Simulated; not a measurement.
# InSb: energy from the work of forces and stress

```yaml
crystal:
  lattice:
    - [2.31255, -4.00262, 0.00000]
    - [2.31255, 4.00262, 0.00000]
    - [0.00000, 0.00000, 7.61630]
  atoms:
    - { symbol: In, position: [0.33188, 0.66812, 0.48815] }
    - { symbol: In, position: [0.66812, 0.33188, 0.98815] }
    - { symbol: Sb, position: [0.33450, 0.66550, 0.86185] }
    - { symbol: Sb, position: [0.66550, 0.33450, 0.36185] }
```

Level of theory: DFT PBE, scalar-relativistic, plane waves, PAW.

Plane waves to 420 eV, a k mesh through Γ of 10×10×6 on the computed 4-atom cell and Gaussian smearing (0.10 eV); no spin polarisation.

At the start the stress (GPa, compression positive, xx yy zz yz xz xy) is 1.38 1.41 1.40 0.00 0.00 0.00 and the forces (eV/Å) are In1 (0.00, -0.01, -0.01); In2 (0.00, 0.01, -0.01); Sb3 (0.00, 0.00, 0.01); Sb4 (0.00, 0.00, 0.01). Each variant moves atoms by u and then strains the cell by ε, so an atom ends at (r + u)(1 + ε); shears are tensor components, each standing twice in ε. The starting volume is 141.00 Å³.

Variant 1: strain (xx yy zz yz xz xy, %) -4.53 -2.65 -3.77 0.00 0.00 0.00, moves (Å) In1 (0.000, 0.173, 0.177); In2 (0.000, -0.173, 0.177); Sb3 (0.000, 0.179, -0.177); Sb4 (0.000, -0.179, -0.177). There the stress is 8.19 0.36 29.54 0.00 0.00 0.00 GPa and the forces (eV/Å) are In1 (0.00, -0.89, -4.46); In2 (0.00, 0.89, -4.46); Sb3 (0.00, -1.13, 4.46); Sb4 (0.00, 1.13, 4.46).

Variant 2: no strain, moves (Å) Sb4 (0.150, 0.000, 0.000). There the stress is 1.71 1.54 1.44 -0.15 0.80 -1.18 GPa and the forces (eV/Å) are In1 (0.96, -0.17, 0.09); In2 (0.04, 0.01, 0.01); Sb3 (0.01, 0.00, 0.01); Sb4 (-1.01, 0.16, -0.10).

Variant 3: strain (xx yy zz yz xz xy, %) -0.11 0.33 -1.39 0.91 -0.58 0.03, moves (Å) In1 (-0.027, 0.009, -0.030); In2 (0.006, -0.024, 0.026); Sb3 (0.003, 0.016, -0.002); Sb4 (0.018, -0.002, 0.006). There the stress is 2.07 1.02 2.92 -0.29 0.54 -0.42 GPa and the forces (eV/Å) are In1 (0.39, -0.21, 0.13); In2 (0.05, 0.18, -0.35); Sb3 (-0.04, -0.19, 0.09); Sb4 (-0.39, 0.21, 0.13).

Variant 4: strain (xx yy zz yz xz xy, %) -2.44 -4.06 -3.83 0.00 0.00 0.00, moves (Å) In1 (0.000, 0.029, 0.176); In2 (0.000, -0.029, 0.176); Sb3 (0.000, 0.250, -0.176); Sb4 (0.000, -0.250, -0.176). There the stress is 5.21 0.26 27.56 0.00 0.00 0.00 GPa and the forces (eV/Å) are In1 (0.00, -1.09, -4.60); In2 (0.00, 1.09, -4.60); Sb3 (0.00, -0.55, 4.60); Sb4 (0.00, 0.55, 4.60).

Task: Estimate each change of free energy from forces and stresses by the trapezoid rule along the path (r + tu)(1 + tε), t from 0 to 1, and compare with the computed change.

Result: The derivative of the energy along the path is −F·u(1 + tε) for the atoms and −V σ(1 + tε)⁻¹ : ε for the cell, with F, σ and V taken at t (σ positive in compression; 1 eV/Å³ = 160.2 GPa). Averaging t = 0 and t = 1 gives, in meV per atom:
```json
{"variant": "1", "work on atoms": "468.4", "work on cell": "169.9", "sum": "638.3", "computed": "572.8"}
{"variant": "2", "work on atoms": "18.9", "work on cell": "0.0", "sum": "18.9", "computed": "18.8"}
{"variant": "3", "work on atoms": "4.9", "work on cell": "7.5", "sum": "12.4", "computed": "12.2"}
{"variant": "4", "work on atoms": "430.5", "work on cell": "138.5", "sum": "568.9", "computed": "500.2"}
```

The rule is exact for a quadratic energy surface and overshoots a term ct³ by c/2, so the difference between the last two columns measures the net anharmonic part along the path (terms of opposite sign can cancel, and the finite basis adds a little): 1 to 14 % here.

This wurtzite form isn't the usual stable structure of the compound.

Time and hardware: 5 timed runs behind this (PBE single point; inputs of 4 atoms) took 40 s to 3.5 min of wall time each (median 76 s), on one thread of Intel Xeon Platinum 8488C (Sapphire Rapids), where recorded. Launch command of the longest: `dft run input.yaml --threads 1 --pin off --max-ram 1331MiB --backend cpu --events-out ev --progress --plain --runs-dir out`. Some hosts were shared, and the program was a development build.
